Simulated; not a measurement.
# GeS₂: a line through a two-coordinate scan

How does the energy of GeS2 (P4_2/nmc, No. 137; 6 atoms in the cell) vary with amplitude of mode 4 (42 cm⁻¹), at amplitude of mode 13 (336 cm⁻¹) = −0.032 Å?

Program: an electronic-structure code. Level of theory: DFT PBE+D3(BJ), scalar-relativistic, plane waves, PAW. These are calculated values, not measurements.

32 further runs of the same task are left out: 32 set aside as unsound or not needed.

## (1) The system as given

The structure is tetragonal, space group P4_2/nmc (No. 137). The conventional cell has a = 3.486 Å, b = 3.486 Å, c = 10.843 Å, α = 90.00°, β = 90.00°, γ = 90.00°. Ge (site symmetry -4m2) has 4 S at 2.25 Å as nearest neighbours. S (site symmetry 2mm) has 2 Ge at 2.25 Å as nearest neighbours.

Structure file:

```xyz
6
Lattice="3.4858 0.0000 0.0000 0.0000 3.4858 0.0000 0.0000 0.0000 10.8433" Properties=species:S:1:pos:R:3 pbc="T T T"
Ge    0.0000    0.0000    5.4216
Ge    1.7429    1.7429    0.0000
S     0.0000    1.7429    9.4191
S     0.0000    1.7429    3.9975
S     1.7429    0.0000    6.8458
S     1.7429    0.0000    1.4242
```

It goes back to an entry of the Materials Project, which need not be the stable form.

It is the result of an earlier relaxation at this level (volume 21.96 Å³/atom; gap on the mesh: 1.05 eV).

## (2) What is varied

The energy is mapped over two normal modes frozen in (zone-centre modes of the cell shown).

The axes are (1) amplitude of mode 4 (42 cm⁻¹), largest displacement: 11 values from −0.528 Å; (2) amplitude of mode 13 (336 cm⁻¹), largest displacement: 11 values from −0.158 Å.

Nothing else is relaxed (the cell and all other modes fixed). Energies count from the relaxed high-symmetry cell. Points are written as (first, second).

The modes come from a phonon run on the reference cell, made beforehand.

The patterns, per unit of each coordinate (Å):

| atom | x1 | y1 | z1 | x2 | y2 | z2 |
| --- | --- | --- | --- | --- | --- | --- |
| Ge1 | 1.000 | 0.000 | 0.000 | 0.397 | 0.000 | 0.000 |
| Ge2 | -1.000 | 0.000 | 0.000 | -0.397 | 0.000 | 0.000 |
| S3 | -0.930 | 0.000 | 0.000 | 1.000 | 0.000 | 0.000 |
| S4 | 0.872 | 0.000 | 0.000 | 0.037 | 0.000 | 0.000 |
| S5 | 0.930 | 0.000 | 0.000 | -1.000 | 0.000 | 0.000 |
| S6 | -0.872 | 0.000 | 0.000 | -0.037 | 0.000 | 0.000 |

## (3) The run at (−0.528 Å, −0.032 Å)

Input file input.yaml:

```yaml
crystal:
  lattice:
    - [3.4857962755, 0.0, 0.0]
    - [0.0, 3.4857962755, 0.0]
    - [0.0, 0.0, 10.8432944529]
  atoms:
    - { symbol: Ge, position: [-0.1550665337, 0.0, 0.5] }
    - { symbol: Ge, position: [0.6550665337, 0.5, 0.0] }
    - { symbol: S, position: [0.1318536434, 0.5, 0.868658109] }
    - { symbol: S, position: [-0.1324755556, 0.5, 0.368658109] }
    - { symbol: S, position: [0.3681463566, 0.0, 0.631341891] }
    - { symbol: S, position: [0.6324755556, 0.0, 0.131341891] }
basis:
  ecutwfc: 420
kpoints:
  mp_grid: { grid: [8, 8, 4] }
hamiltonian:
  xc: pbe
  dispersion: d3bj
scf:
  occupations: { method: gaussian, width: 0.05 }
output:
  forces: true
  stress: true
  eigenvalues: true
```

On the command line:

```
$ dft run input.yaml --threads 2 --pin off --max-ram 4096MiB --backend cpu --events-out ev --progress --plain --runs-dir out
```

The session goes on with these runs: the other points of the line.

What does the calculation give? Wanted: for each run, amplitude of mode 4; energy; slope; pressure; largest force on an atom.

**Answer**, as computed:

```
amplitude of mode 4 (42 cm⁻¹), largest displacement (Å)  step  energy (eV)  slope (eV per Å)  pressure (GPa)  band gap on the k-mesh (eV)  largest force on an atom (eV/Å)
                                                 −0.528     3        0.220             −0.66            0.94                        0.855                             0.67
                                                 −0.422     4        0.154             −0.59            0.67                        0.898                             0.60
                                                 −0.317     5        0.097             −0.48            0.43                        0.947                             0.54
                                                 −0.211     6        0.054             −0.33            0.24                        1.000                             0.48
                                                 −0.106     7        0.027             −0.17            0.12                        1.043                             0.43
                                                  0.000     –        0.018              0.00            0.08                        1.051                             0.42
                                                  0.106     –        0.027              0.17            0.12                        1.026                             0.44
                                                  0.211     –        0.053              0.32            0.23                        0.978                             0.45
                                                  0.317     –        0.094              0.45            0.41                        0.933                             0.46
                                                  0.422     –        0.146              0.53            0.62                        0.892                             0.46
                                                  0.528     –        0.204              0.56            0.86                        0.856                             0.46
```

Energies count from the relaxed high-symmetry cell. Rows without a step come from runs not printed here or follow by symmetry. Slopes come from the forces (and the stress, where the cell changes), not from differences of energies.

Along the line the energy is lowest at 0.000 Å, 0.018 eV from the zero. Energies and slopes round the minimum, fitted together, put the minimum at 0.0000 Å, with a curvature of about 1.6 eV per Å². The highest point computed, at −0.528 Å, lies 0.202 eV above the lowest. This is one cut through a surface in two coordinates; the map's lowest point lies off it.

The gaps are Kohn-Sham values of a semilocal functional, not quasiparticle or optical gaps. Such gaps usually fall short of the measured ones.

Timing: 7 timed runs behind this (inputs of 6 atoms) took 7.2 s to 8.4 min of wall time each (median 8.5 s), on 2 threads of Arm Neoverse V2. Among them: PBE+D3(BJ) single point (5 runs), 7.2 to 8.7 s each; PBE+D3(BJ) cell relaxation, 27 s. The times give a sense of scale, and aren't a controlled comparison. The hosts were shared with other jobs. The program was a development build.
